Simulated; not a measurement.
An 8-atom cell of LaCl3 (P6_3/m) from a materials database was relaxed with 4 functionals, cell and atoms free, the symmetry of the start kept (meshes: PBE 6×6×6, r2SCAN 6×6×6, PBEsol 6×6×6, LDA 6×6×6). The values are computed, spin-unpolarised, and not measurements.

The LDA result:
Space group P6_3/m (No. 176). a = 7.320 Å, b = 7.320 Å, c = 4.276 Å, α = 90.00°, β = 90.00°, γ = 120.00°
```tsv
atom	site	symmetry	x	y	z
La	2c	-6..	0.6667	0.3333	0.7500
Cl	6h	m..	0.6146	0.7001	0.7500
```

Space group P6_3/m (No. 176), hexagonal; a = 7.320 Å, c = 4.276 Å in the conventional setting, 24.80 Å³ an atom. La is surrounded by 9 Cl at 2.89 Å; Cl is surrounded by 3 La at 2.89 Å.

**Question.** Order the functionals by the relaxed volume, smallest first.
A. r2SCAN
B. PBE
C. PBEsol
D. LDA

**Answer.** D (24.80 Å³/atom), C (25.84 Å³/atom), A (27.02 Å³/atom), B (27.40 Å³/atom).

**Question.** How does the cell change with PBEsol?

**Answer.** a = 7.438 Å, c = 4.315 Å; the volume differs by +4.2 % from LDA's. La is surrounded by 9 Cl at 2.92–2.93 Å; Cl is surrounded by 3 La at 2.92–2.93 Å.

**Question.** How does the cell change with PBE?

**Answer.** a = 7.598 Å, c = 4.385 Å; the volume differs by +10.5 % from LDA's. La has 9 Cl at 2.96–2.99 Å; Cl has 3 La at 2.96–2.99 Å.

**Question.** Held at the r2SCAN cell, what mean stress do LDA and PBE find, and does its sign point to their own minimum?

**Answer.** Yes. LDA -3.98 GPa, and its relaxed volume is -8.2 % from r2SCAN's; PBE +0.44 GPa, and its relaxed volume is +1.4 % from r2SCAN's. Compression counts positive, so a positive stress asks for a larger cell.

Wall time of the runs with 8 atoms in the input: LDA single point, 7.1 s; PBE band structure, 12 s; PBE relaxation, 25 s; LDA relaxation, 28 s; PBEsol relaxation, 31 s; r2SCAN relaxation, 47 s. They ran on 2 threads of AMD EPYC 7R13 (Zen 3). Launch command: `dft run input.yaml --threads 2 --pin off --max-ram 20275MiB --backend cpu --events-out ev --progress --plain --runs-dir out`. Each time covers all that its run computed. The hosts were shared, so the times are rough. The program was a development build.
